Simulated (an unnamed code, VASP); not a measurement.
# Two plane-wave programs on CuO

```
Cu O
1.0
     0.00000    2.21026    2.21026
     2.21026    0.00000    2.21026
     2.21026    2.21026    0.00000
Cu O
1 1
Direct
  0.00000 0.00000 0.00000
  0.50000 0.50000 0.50000
```

Alike in both runs: task single point; functional PBE; k mesh 18 × 18 × 18; occupations gaussian, width 0.1 eV; no spin polarisation.

|  | VASP | unnamed code |
| --- | --- | --- |
| version | VASP 6.6.1 | unnamed code |
| potentials or method | VASP PAW PBE potentials, release 64 (Cu, O) | scalar-relativistic, plane waves, PAW |
| plane-wave cutoff (eV) | 520 | 420 |
| valence electrons in the cell | 17 | 25 |

The unnamed code gave:

| Property | Result |
| --- | --- |
| gap on the k mesh at the Fermi level (eV) | none |
| pressure (GPa) | -16.2 |

Problem. Which values does VASP return?

Solution. gap on the k mesh at the Fermi level (eV): none; pressure (GPa): -16.1.

A gap of «none» marks a metal or a gap that the smearing closes. The two sets of potentials don't hold the same shells in valence.

Caveats: so large a pressure means that the cell lies far from this level's equilibrium, or that cutoff or potentials fall short (VASP); an odd number of electrons without spin polarisation forces a metal; a magnetic or distorted state may lie lower; the run has no spin polarisation; semilocal functionals often make such compounds metallic where correlation or magnetic order opens a gap, which also shifts bond lengths.

Cost of the runs:

|  | VASP | unnamed code |
| --- | --- | --- |
| wall time | not given | 12 s |
| run on | 1 core | 1 thread |
| processor | Intel Xeon Platinum 8488C (Sapphire Rapids) | not recorded |
| launch command | `mpirun -np 1 vasp_std > vasp.out` | `dft run input.yaml --threads 1 --pin off --max-ram 2560MiB --backend cpu --events-out ev --progress --plain --runs-dir out` |

Each run was timed once on a host shared with other jobs, which can slow it. A time includes anything else that the run computed. The unnamed code was a development build. These times show the scale of the cost.
